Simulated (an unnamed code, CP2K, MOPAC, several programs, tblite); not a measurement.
Energy against volume for a 10-atom cell of In2S3 started from a crystallographic database, at fixed shape and fractional coordinates, computed by several methods (PBE and r2SCAN, where shown, with plane waves in the unnamed code); the cell shown is that of r2SCAN. With free coordinates or axes held, a curve is too stiff, and on another method's shape its minimum isn't the method's own volume. Space group R-3c (No. 167), trigonal; a = 6.601 Å, c = 17.728 Å in the conventional setting, 22.30 Å³ an atom. In has 6 S at 2.57–2.71 Å; S has 4 In at 2.57–2.71 Å. Calculated for a static, non-magnetic cell. Energies count from each curve's lowest point; fits are third-order Birch-Murnaghan.

Space group R-3c:H (No. 167). a = 6.601 Å, b = 6.601 Å, c = 17.728 Å, α = 90.00°, β = 90.00°, γ = 120.00°

| atom | site | symmetry | x | y | z |
| --- | --- | --- | --- | --- | --- |
| In | 12c | 3. | 0.6667 | 0.3333 | 0.1877 |
| S | 18e | .2 | 0.6330 | 0.6667 | 0.4167 |

GFN2-xTB (tblite), on the shape of the cell shown, as a cluster of 120 atoms at the zone centre:
```csv
V (Å³/atom),E (meV/atom)
19.625,84.18
20.963,18.16
22.301,0.00
23.639,15.17
24.977,53.57
```
This method gives a far smaller gap than DFT in a full basis, or none.
V₀ = 22.28 Å³ an atom and B₀ = 66 GPa.

Question: PM7 (MOPAC), on the shape of the cell shown, as a cluster of 120 atoms at the zone centre, gives

| V (Å³/atom) | E (meV/atom) |
| --- | --- |
| 19.625 | 45.39 |
| 20.963 | 0.00 |
| 22.301 | 41.25 |
| 23.639 | 141.67 |
| 24.977 | 283.95 |

What equilibrium volume and bulk modulus follow?

Answer: V₀ = 20.92 Å³ an atom and B₀ = 162 GPa.

PBE/SZV (CP2K), on the shape of the cell shown:
```csv
V (Å³/atom),E (meV/atom)
19.625,167.65
20.963,50.99
22.301,1.55
23.639,0.00
24.977,32.99
```
This method gives a far smaller gap than DFT in a full basis, or none.
V₀ = 23.00 Å³ an atom and B₀ = 82 GPa.

PBE, on the shape of its own relaxed cell:
```csv
V (Å³/atom),E (meV/atom)
21.548,20.83
22.236,4.89
22.924,0.00
23.611,4.40
24.299,16.58
```
V₀ = 22.92 Å³ an atom and B₀ = 72 GPa.

light PBE (260 eV, its own mesh), on the shape of the cell shown:
```tsv
V (Å³/atom)	E (meV/atom)
20.517	82.76
21.409	35.96
22.301	6.89
23.193	0.00
24.085	20.44
24.977	36.31
```
The points scatter about a smooth fit, as a low cutoff and a light mesh can make them, so no fit is quoted.

The runs are scalar-relativistic, without spin-orbit coupling.

Wall times, where recorded: PBE single point in the unnamed code (11 runs, 10 atoms), 0.72 to 5.2 s each on 2 threads. They ran on Arm Neoverse V2. Each time covers all that its run computed. The hosts were shared, and the unnamed code was a development build.
